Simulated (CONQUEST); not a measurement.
A run of CONQUEST 1.3 is set up as follows.

File Conquest_input:

```
IO.Title HfTe2
IO.Coordinates coords.dat
IO.FractionalAtomicCoords T
IO.Iprint 2
IO.Iprint_init 1
General.NumberOfSpecies 2
General.PseudopotentialType hamann
AtomMove.TypeOfRun static
AtomMove.FullStress T
Grid.GridCutoff 120
DM.SolutionMethod diagon
Diag.MPMesh T
Diag.GammaCentred T
Diag.MPMeshX 7
Diag.MPMeshY 4
Diag.MPMeshZ 4
Diag.kT 0.00183747
minE.SCTolerance 1e-6
SC.MaxIters 100
IO.AtomChargeOutput T
IO.DumpChargeDensity T
IO.DumpESPot T
%block ChemicalSpeciesLabel
1 178.490 Hf
2 127.600 Te
%endblock
```

File coords.dat:

```
    7.5445428672     0.0000000000     0.0000000000
    0.0000000000    13.0675315670     0.0000000000
    0.0000000000     0.0000000000    13.2892395309
6
  0.0000000000   0.0000000000   0.0000000000 1 T T T
  0.5000000000   0.5000000000   0.0000000000 1 T T T
  0.0000000000   0.3333333330   0.2473006500 2 T T T
  0.5000000000   0.8333333330   0.2473006500 2 T T T
  0.0000000000   0.6666666670   0.7526993500 2 T T T
  0.5000000000   0.1666666670   0.7526993500 2 T T T
```

Potentials or basis: PseudoDojo NC PBEsol, DZP, grid cutoff 120 Ha.

Run with:

```bash
$ OMP_NUM_THREADS=1 Conquest
```

Q: What does it give for the band gap on the k mesh?

A: None (metal or under the smearing width).

Q: What does it give for the pressure?

A: -1.9 GPa.

Q: Estimate the largest force.

A: 0.097 eV/Å.

Forces in eV/Å, atoms in the order of the input:
```
Hf   0.000  0.000  0.000
Hf   0.000  0.000  0.000
Te   0.000 -0.009  0.097
Te   0.000 -0.009  0.097
Te   0.000  0.009 -0.097
Te   0.000  0.009 -0.097
```

Caveat: the box holds several primitive cells, so bands are folded and the points are those of the box's own zone; this functional lacks dispersion, which binds the layers, so the pressure and a relaxed spacing across them are unreliable; the basis of atomic orbitals isn't converged, which shifts pressures, moduli and gaps. Spin-orbit coupling is left out, which matters for the levels of Hf, Te.

Run time: the PBEsol single point behind this took 50 s of wall time on one thread of AMD EPYC 9R45 (Zen 5). The host was shared with other jobs, which can slow a run.
